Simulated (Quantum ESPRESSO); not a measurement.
CsI:

```
CELL_PARAMETERS angstrom
0.00000 3.90508 3.90508
3.90508 0.00000 3.90508
3.90508 3.90508 0.00000
ATOMIC_POSITIONS crystal
Cs 0.00000 0.00000 0.00000
I 0.50000 0.50000 0.50000
```

The cell comes from a database or a generator and needn't be the stable form of this composition.

- Program: Quantum ESPRESSO 7.5
- Task: single point
- Functional: PBE
- Potentials or basis: SSSP 1.3 efficiency PBE
- Cutoff: 748 eV
- Density cutoff: 5987 eV
- k mesh: 6 × 6 × 6
- Occupations: fermi-dirac, width 0.05 eV
- Spin: no spin polarisation

On this cell: pressure 0.1 GPa; largest force zero by symmetry; band gap on the k mesh 3.90 eV, direct.

The same run follows on a disturbed copy (atoms moved at random, drawn with an rms of 0.05 Å):

```
Cs I
1.0
     0.00000    3.90508    3.90508
     3.90508    0.00000    3.90508
     3.90508    3.90508    0.00000
Cs I
1 1
Cartesian
  -0.0418 -0.0392 0.0060
  3.8556 3.9256 3.9246
```

Problem. What changes?

Solution. The energy moves by +0.7 meV/atom; pressure 0.1 GPa; largest force 0.047 eV/Å; band gap on the k mesh 3.91 eV, direct.

Forces in eV/Å, atoms in the order of the input:
```
Cs  -0.006  0.045  0.010
I    0.006 -0.045 -0.010
```

Caveats: spin-orbit coupling is left out, which moves the levels of the heavy elements.

Of two timed runs behind this (PBE single point; inputs of 2 atoms), the shorter took 82 s of wall time and the longer 6.2 min, on one thread of Arm Neoverse N1. Launch command of the longer: `OMP_NUM_THREADS=1 pw.x -in pw.in > pw.out`. The hosts were shared with other jobs, which can slow a run.
